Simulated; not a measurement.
Bulk crystal (Ge) after relaxation:

```yaml
crystal:
  lattice:
    - [0.00000, 2.88053, 2.88053]
    - [2.88053, 0.00000, 2.88053]
    - [2.88053, 2.88053, 0.00000]
  atoms:
    - { symbol: Ge, position: [0.50000, 0.50000, 0.50000] }
    - { symbol: Ge, position: [0.75000, 0.75000, 0.75000] }
```

Miller indices refer to the conventional cell of Fd-3m (No. 227), a = 5.761 Å, b = 5.761 Å, c = 5.761 Å, α = 90.00°, β = 90.00°, γ = 90.00°.

Method: DFT PBE, scalar-relativistic, plane waves, PAW. Cutoff 420 eV, Gaussian smearing of 0.10 eV, no spin polarisation. A dipole correction acts along the normal.

The work function read from the bulk's Fermi level differs by 0.42 eV, so the slab's middle doesn't match the bulk reference (too thin, or relaxed to another structure or magnetic state).

A relaxed slab with low-index faces, about a nanometre thick, has these properties:

```json
{
 "Surface energy (mean of both faces)": "1.40 J/m²",
 "Work function": "4.94 eV"
}
```

Task: Which low-index plane was cut?

Result: The (100) plane.

Timing: 4 of the runs behind this (inputs of 2 to 7 atoms) took 13 s to 4.6 min of wall time each, on 1 to 2 threads of various AMD EPYC, Arm Neoverse and Intel Xeon processors. The hosts were shared, and the program was a development build.
